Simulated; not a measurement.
CuPd (Skaergaardite): the effect of functional

CuPd (Skaergaardite):

```xyz
2
Lattice="3.0078 0.0000 0.0000 0.0000 3.0078 0.0000 0.0000 0.0000 3.0078" Properties=species:S:1:pos:R:3 pbc="T T T"
Pd    1.5039    1.5039    1.5039
Cu    0.0000    0.0000    0.0000
```

The cell isn't the ideal one: volume scaled by 1.02.

Alike in all runs:

| Property | Result |
| --- | --- |
| Program | unnamed code |
| Task | single point |
| Potentials or basis | built-in PAW |
| k mesh | 9 × 9 × 9 |
| Occupations | fermi-dirac, width 0.05 eV |
| Spin | no spin polarisation |

| functional | cutoff | pressure (GPa) |
| --- | --- | --- |
| LDA | 420 eV (not typed: the program's choice for these potentials) | -13.2 |
| PBEsol | 420 eV (not typed: the program's choice for these potentials) | -7.5 |
| r2SCAN | 500 eV (not typed: the program's choice for these potentials) | ? |

Q: What does the run with functional r2SCAN give?

A: Pressure -4.4 GPa.

Caveats: the PAW data sets come from PBE, with cores solved anew for the run's functional, which leaves a small shift of forces and pressure.

Wall time of the runs with 2 atoms in the input: LDA single point, 3.7 s; PBEsol single point, 3.9 s; r2SCAN single point, 11 s. They ran on 2 threads of Intel Xeon at 2.5 GHz (Skylake/Cascade Lake). This isn't a like-for-like benchmark. The hosts were shared with other jobs. The program was a development build.
